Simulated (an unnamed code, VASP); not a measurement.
ZrS: VASP beside the unnamed code

```
CELL_PARAMETERS angstrom
0.00000 2.60865 2.60865
2.60865 0.00000 2.60865
2.60865 2.60865 0.00000
ATOMIC_POSITIONS crystal
Zr 0.00000 0.00000 0.00000
S 0.50000 0.50000 0.50000
```

Alike in both runs: task single point; functional PBEsol; k mesh 14 × 14 × 14; occupations gaussian, width 0.1 eV; no spin polarisation.

```csv
,VASP,unnamed code
version,VASP 6.6.1,unnamed code
potentials or method,"VASP PAW PBE potentials, release 64 (Zr_sv, S)","scalar-relativistic, plane waves, PAW"
plane-wave cutoff (eV),520,420
valence electrons in the cell,18,18
```

|  | VASP | unnamed code | unnamed code less VASP |
| --- | --- | --- | --- |
| gap on the k mesh at the Fermi level (eV) | none | none | - |
| pressure (GPa) | -3.9 | -4.1 | -0.21 |

A gap of «none» marks a metal or a gap that the smearing closes. The functional is the same, so the differences come from potentials, cutoffs and numerics.

Caveats: the PAW data sets were made with another functional, which shifts forces and pressure a little (VASP).

How long it took:

|  | VASP | unnamed code |
| --- | --- | --- |
| wall time | not given | 5.2 s |
| run on | 1 core | 1 thread |
| processor | Intel Xeon 6975P-C (Granite Rapids) | Intel Xeon Platinum 8375C (Ice Lake) |
| launch command | `mpirun -np 1 vasp_std > vasp.out` | `dft run input.yaml --threads 1 --pin off --max-ram 2560MiB --backend cpu --events-out ev --progress --plain --runs-dir out` |

Each time is that of a single run on a shared host, so it is rough. A run may also have computed things that aren't shown. The unnamed code was a development build. These times show the scale of the cost.
